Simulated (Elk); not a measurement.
Files that Elk wrote for Cu3Pd, in atomic units. Theory: Elk 11.2.3 with local patches, DFT, PBE, all-electron APW+lo, Dirac cores, scalar-relativistic bands.

```xyz
4
Lattice="3.6970 0.0000 0.0000 0.0000 3.6970 0.0000 0.0000 0.0000 3.6590" Properties=species:S:1:pos:R:3 pbc="T T T"
Cu    0.0000    1.8485    1.8295
Cu    1.8485    0.0000    1.8295
Cu    1.8485    1.8485    0.0000
Pd    0.0000    0.0000    0.0000
```

The geometry is COD entry 1525112, unchecked; take it as a test cell.

Numerical set-up: a Γ-centred 9×9×9 k mesh, Fermi–Dirac smearing of 0.0816 eV, R·Kmax = 8 on the mean sphere radius, lmax = 10, no spin polarisation; no run of a second program bears this one out, and levels, gaps and moments can depend on Elk's basis and start.

Spin polarisation is left out, and whether a magnetic state lies lower isn't shown here.

EFG.OUT

```
(electric field gradient tensor is in Cartesian coordinates)
Species :    1 (Cu), atom :    1
 EFG tensor :
 -0.2575070056     -0.2331023465E-16 -0.1611450616E-16
 -0.2331023465E-16  0.1321125141     -0.3646198089E-17
 -0.1611450616E-16 -0.3646198089E-17  0.1253944915    
 trace :  -0.9436895709E-15
 eigenvalues :
 -0.2575070056      0.1253944915      0.1321125141    
Species :    1 (Cu), atom :    2
 EFG tensor :
  0.1321125141      0.5010240500E-16 -0.5574814764E-18
  0.5010240500E-16 -0.2575070056     -0.2784326308E-16
 -0.5574814764E-18 -0.2784326308E-16  0.1253944915    
 trace :  -0.5662137426E-14
 eigenvalues :
 -0.2575070056      0.1253944915      0.1321125141    
Species :    1 (Cu), atom :    3
 EFG tensor :
  0.1261358582      0.9209408407E-19  0.3661607911E-17
  0.9209408407E-19  0.1261358582     -0.5467438636E-17
  0.3661607911E-17 -0.5467438636E-17 -0.2522717164    
 trace :   0.6661338148E-15
 eigenvalues :
 -0.2522717164      0.1261358582      0.1261358582    
Species :    2 (Pd), atom :    1
 EFG tensor :
 -0.2155426609E-03  0.5565127531E-17  0.1287147275E-16
  0.5565127531E-17 -0.2155426609E-03  0.2539202703E-18
  0.1287147275E-16  0.2539202703E-18  0.4310853218E-03
 trace :  -0.4878909776E-18
 eigenvalues :
 -0.2155426609E-03 -0.2155426609E-03  0.4310853218E-03
```

EVALCORE.OUT

```
Species :    1 (Cu), atom :    1
 n =  1, l =  0, k =  1 :   -324.8084784    
 n =  2, l =  0, k =  1 :   -38.65675085    
 n =  2, l =  1, k =  1 :   -33.81534936    
 n =  2, l =  1, k =  2 :   -33.06221184    
 n =  3, l =  0, k =  1 :   -3.826138033    
Species :    1 (Cu), atom :    2
 n =  1, l =  0, k =  1 :   -324.8084784    
 n =  2, l =  0, k =  1 :   -38.65675085    
 n =  2, l =  1, k =  1 :   -33.81534936    
 n =  2, l =  1, k =  2 :   -33.06221184    
 n =  3, l =  0, k =  1 :   -3.826138033    
Species :    1 (Cu), atom :    3
 n =  1, l =  0, k =  1 :   -324.8090479    
 n =  2, l =  0, k =  1 :   -38.65730448    
 n =  2, l =  1, k =  1 :   -33.81590503    
 n =  2, l =  1, k =  2 :   -33.06276726    
 n =  3, l =  0, k =  1 :   -3.826629403    
Species :    2 (Pd), atom :    1
 n =  1, l =  0, k =  1 :   -887.2829773    
 n =  2, l =  0, k =  1 :   -129.2418257    
 n =  2, l =  1, k =  1 :   -119.8534912    
 n =  2, l =  1, k =  2 :   -113.9954250    
 n =  3, l =  0, k =  1 :   -23.03476854    
 n =  3, l =  1, k =  1 :   -19.33006635    
 n =  3, l =  1, k =  2 :   -18.30885986    
 n =  3, l =  2, k =  2 :   -11.75194248    
 n =  3, l =  2, k =  3 :   -11.54829791
```

LINENGY.OUT

```
Species : 1 (Cu), atom : 1
 APW functions :
  l = 0, energy derivative = 0 :   0.1500000000    
  l = 1, energy derivative = 0 :   0.1500000000    
  l = 2, energy derivative = 0 :   0.1500000000    
  l = 3, energy derivative = 0 :   0.1500000000    
  l = 4, energy derivative = 0 :   0.1500000000    
  l = 5, energy derivative = 0 :   0.1500000000    
  l = 6, energy derivative = 0 :   0.1500000000    
  l = 7, energy derivative = 0 :   0.1500000000    
  l = 8, energy derivative = 0 :   0.1500000000    
  l = 9, energy derivative = 0 :   0.1500000000    
  l = 10, energy derivative = 0 :   0.1500000000    
 local-orbital functions :
  l.o. = 1, l = 0, energy derivative = 0 :   0.1500000000    
  l.o. = 1, l = 0, energy derivative = 1 :   0.1500000000    
  l.o. = 2, l = 1, energy derivative = 0 :   0.1500000000    
  l.o. = 2, l = 1, energy derivative = 1 :   0.1500000000    
  l.o. = 3, l = 2, energy derivative = 0 :   0.1500000000    
  l.o. = 3, l = 2, energy derivative = 1 :   0.1500000000    
  l.o. = 4, l = 1, energy derivative = 0 :   0.1500000000    
  l.o. = 4, l = 1, energy derivative = 0 :   -2.259719486    
  l.o. = 5, l = 2, energy derivative = 0 :   0.1500000000    
  l.o. = 5, l = 2, energy derivative = 0 :   0.2356893130    
  l.o. = 6, l = 2, energy derivative = 0 :   0.1500000000    
  l.o. = 6, l = 2, energy derivative = 1 :   0.1500000000    
  l.o. = 6, l = 2, energy derivative = 2 :   0.1500000000    
Species : 1 (Cu), atom : 2
 APW functions :
  l = 0, energy derivative = 0 :   0.1500000000    
  l = 1, energy derivative = 0 :   0.1500000000    
  l = 2, energy derivative = 0 :   0.1500000000    
  l = 3, energy derivative = 0 :   0.1500000000    
  l = 4, energy derivative = 0 :   0.1500000000    
  l = 5, energy derivative = 0 :   0.1500000000    
  l = 6, energy derivative = 0 :   0.1500000000    
  l = 7, energy derivative = 0 :   0.1500000000    
  l = 8, energy derivative = 0 :   0.1500000000    
  l = 9, energy derivative = 0 :   0.1500000000    
  l = 10, energy derivative = 0 :   0.1500000000    
 local-orbital functions :
  l.o. = 1, l = 0, energy derivative = 0 :   0.1500000000    
  l.o. = 1, l = 0, energy derivative = 1 :   0.1500000000    
  l.o. = 2, l = 1, energy derivative = 0 :   0.1500000000    
  l.o. = 2, l = 1, energy derivative = 1 :   0.1500000000    
  l.o. = 3, l = 2, energy derivative = 0 :   0.1500000000    
  l.o. = 3, l = 2, energy derivative = 1 :   0.1500000000    
  l.o. = 4, l = 1, energy derivative = 0 :   0.1500000000    
  l.o. = 4, l = 1, energy derivative = 0 :   -2.259719486    
  l.o. = 5, l = 2, energy derivative = 0 :   0.1500000000    
  l.o. = 5, l = 2, energy derivative = 0 :   0.2356893130    
  l.o. = 6, l = 2, energy derivative = 0 :   0.1500000000    
  l.o. = 6, l = 2, energy derivative = 1 :   0.1500000000    
  l.o. = 6, l = 2, energy derivative = 2 :   0.1500000000    
Species : 1 (Cu), atom : 3
 APW functions :
  l = 0, energy derivative = 0 :   0.1500000000    
  l = 1, energy derivative = 0 :   0.1500000000    
  l = 2, energy derivative = 0 :   0.1500000000    
  l = 3, energy derivative = 0 :   0.1500000000    
  l = 4, energy derivative = 0 :   0.1500000000    
  l = 5, energy derivative = 0 :   0.1500000000    
  l = 6, energy derivative = 0 :   0.1500000000    
  l = 7, energy derivative = 0 :   0.1500000000    
  l = 8, energy derivative = 0 :   0.1500000000    
  l = 9, energy derivative = 0 :   0.1500000000    
  l = 10, energy derivative = 0 :   0.1500000000    
 local-orbital functions :
  l.o. = 1, l = 0, energy derivative = 0 :   0.1500000000    
  l.o. = 1, l = 0, energy derivative = 1 :   0.1500000000    
  l.o. = 2, l = 1, energy derivative = 0 :   0.1500000000    
  l.o. = 2, l = 1, energy derivative = 1 :   0.1500000000    
  l.o. = 3, l = 2, energy derivative = 0 :   0.1500000000    
  l.o. = 3, l = 2, energy derivative = 1 :   0.1500000000    
  l.o. = 4, l = 1, energy derivative = 0 :   0.1500000000    
  l.o. = 4, l = 1, energy derivative = 0 :   -2.260200321    
  l.o. = 5, l = 2, energy derivative = 0 :   0.1500000000    
  l.o. = 5, l = 2, energy derivative = 0 :   0.2352631412    
  l.o. = 6, l = 2, energy derivative = 0 :   0.1500000000    
  l.o. = 6, l = 2, energy derivative = 1 :   0.1500000000    
  l.o. = 6, l = 2, energy derivative = 2 :   0.1500000000    
Species : 2 (Pd), atom : 1
 APW functions :
  l = 0, energy derivative = 0 :   0.1500000000    
  l = 1, energy derivative = 0 :   0.1500000000    
  l = 2, energy derivative = 0 :   0.1500000000    
  l = 3, energy derivative = 0 :   0.1500000000    
  l = 4, energy derivative = 0 :   0.1500000000    
  l = 5, energy derivative = 0 :   0.1500000000    
  l = 6, energy derivative = 0 :   0.1500000000    
  l = 7, energy derivative = 0 :   0.1500000000    
  l = 8, energy derivative = 0 :   0.1500000000    
  l = 9, energy derivative = 0 :   0.1500000000    
  l = 10, energy derivative = 0 :   0.1500000000    
 local-orbital functions :
  l.o. = 1, l = 0, energy derivative = 0 :   0.1500000000    
  l.o. = 1, l = 0, energy derivative = 1 :   0.1500000000    
  l.o. = 2, l = 1, energy derivative = 0 :   0.1500000000    
  l.o. = 2, l = 1, energy derivative = 1 :   0.1500000000    
  l.o. = 3, l = 2, energy derivative = 0 :   0.1500000000    
  l.o. = 3, l = 2, energy derivative = 1 :   0.1500000000    
  l.o. = 4, l = 0, energy derivative = 0 :   0.1500000000    
  l.o. = 4, l = 0, energy derivative = 0 :   -2.799459551    
  l.o. = 5, l = 1, energy derivative = 0 :   0.1500000000    
  l.o. = 5, l = 1, energy derivative = 0 :   -1.539149570    
  l.o. = 6, l = 2, energy derivative = 0 :   0.1500000000    
  l.o. = 6, l = 2, energy derivative = 0 :   0.2697160979
```

Question: Convert the first atom's largest eigenvalue in EFG.OUT to Vzz in SI units.

Answer: Elk prints second derivatives of an electron's potential energy, so Vzz = −(-0.2575) × 9.7174×10²¹ V/m² = 2.50×10²¹ V/m².

Question: The reference level, the Fermi level, lies at 0.29606 Ha. How far below it, in eV, is the 1s level of the first atom?

Answer: 8846.5 eV.

Time and hardware: the Elk run behind this (4 atoms in its input) took 5.6 min on one thread of Arm Neoverse N1. The command was `OMP_NUM_THREADS=1 elk`. The host was shared with other jobs.
